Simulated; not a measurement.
**AlBW: relaxation of cell and atoms with LDA**

The system is AlBW.

```
CELL_PARAMETERS angstrom
1.60298 -6.95870 0.00000
1.60298 6.95870 0.00000
0.00000 0.00000 3.10445
ATOMIC_POSITIONS crystal
W 0.90958 0.09042 0.25000
W 0.09042 0.90958 0.75000
Al 0.30014 0.69986 0.75000
Al 0.69986 0.30014 0.25000
B 0.46548 0.53452 0.75000
B 0.53452 0.46548 0.25000
```

The cell comes from a database or a generator and needn't be the stable form of this composition.

| Quantity | Value |
| --- | --- |
| Program | unnamed code |
| Task | relaxation of cell and atoms |
| Functional | LDA |
| Potentials or basis | all-electron LAPW, scalar-relativistic |
| Basis error allowed | 0.002 eV/atom |
| k mesh | 7 × 7 × 7 |
| Occupations | fermi-dirac, width 0.05 eV |
| Spin | no spin polarisation |

```json
{
  "Relaxed volume": "11.24 Å³/atom",
  "Relaxed cell": "a = 7.099 Å, b = 7.099 Å, c = 3.074 Å, α = 90.00°, β = 90.00°, γ = 154.18°",
  "Space group after relaxing (to 0.05 Å)": "Cmcm (No. 63)",
  "Energy gained by relaxing": "6.6 meV/atom",
  "Ionic steps": "7",
  "Pressure after relaxing": "0.0 GPa"
}
```

Step by step:
```tsv
step	energy change (eV)	largest force (eV/Å)	volume (Å³)
1	0.0000	0.1500	69.26
2	-0.0331	0.1023	66.80
3	-0.0391	0.0757	67.49
4	-0.0394	0.0327	67.49
5	-0.0395	0.0020	67.46
6	-0.0395	0.0012	67.46
7	-0.0395	0.0012	67.46
```

Final structure:
```
W Al B
1.0
     1.58584   -6.91961    0.00000
     1.58584    6.91961    0.00000
     0.00000    0.00000    3.07398
W Al B
2 2 2
Direct
  0.90955 0.09045 0.25000
  0.09045 0.90955 0.75000
  0.30020 0.69980 0.75000
  0.69980 0.30020 0.25000
  0.46594 0.53406 0.75000
  0.53406 0.46594 0.25000
```

Run time: 3.2 min on 4 threads of Intel(R) Xeon(R) Processor @ 2.50GHz (Skylake/Cascade Lake) (shared host), peak memory 0.94 GiB.

Caveat: the k mesh is thin for a metal, which can move the energy by tens of meV per atom. The run has no spin-orbit coupling, so splittings on W are missing.
